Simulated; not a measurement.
GdMnSi: Na on a Mn site

Level of theory: PBEsol, collinear spin, scalar-relativistic; plane waves to 420 eV (PAW set soft_2), k-mesh 3×3×3.

The relaxed host crystal (no gap at this level of theory):

```yaml
crystal:
  lattice:
    - [3.90305, 0.00000, 0.00000]
    - [0.00000, 3.90305, 0.00000]
    - [0.00000, 0.00000, 7.04464]
  atoms:
    - { symbol: Gd, position: [0.50000, 0.00000, 0.66731] }
    - { symbol: Gd, position: [0.00000, 0.50000, 0.33269] }
    - { symbol: Mn, position: [0.00000, 0.00000, 0.00000] }
    - { symbol: Mn, position: [0.50000, 0.50000, 0.00000] }
    - { symbol: Si, position: [0.50000, 0.00000, 0.19814] }
    - { symbol: Si, position: [0.00000, 0.50000, 0.80186] }
```

Supercell of 24 atoms, rows of the matrix [[0,-2,0],[-2,0,0],[1,1,-1]] times the cell vectors; Na on a Mn site at (0.000, 0.000, 0.000) in fractions of the cell above. Atoms are relaxed at the host's cell. The cell loses 1 of its 8 Mn, so this is a heavily doped crystal.

Distances from the Na atom (Å), by shell of the perfect crystal:

```
shell  perfect crystal  relaxed, charge 0
 4 Si             2.40               2.59
 4 Mn             2.76               2.83
 4 Gd             3.05               3.07
```

| charge | moment of the cell (μB) | moment on Na (μB) | gap of the cell on the mesh (eV) |
| --- | --- | --- | --- |
| 0 | 47.01 | 0.01 | 0.00 |

Formation energy of the neutral defect: 2.79 eV, taking atoms from and to the elements' standard states (no corrections for gases), so it belongs to those chemical potentials alone.

Caveats: Gd without a U keeps its half-filled shell, but its 4f levels lie too near the Fermi level; open f or d shells may hold a state above the lowest; small supercell, so energies and levels can be off by tenths of an eV; the atoms kept the symmetry of the start, so a distorted state could lie lower.

Wall times, where recorded: PBEsol single point (24 atoms), 24 s; PBEsol cell relaxation (2 runs, 6 atoms), 39 to 43 s each; PBEsol relaxation (24 atoms), 3.8 min. They ran on 8 threads of Intel Xeon Platinum 8259CL (Skylake/Cascade Lake). Launch command: `dft run input.yaml --threads 8 --pin off --max-ram 14336MiB --backend cpu --events-out ev --progress --plain --runs-dir out`. The times give a sense of scale, and aren't a controlled comparison. The machines were shared, so the times are rough. The program was a development build.
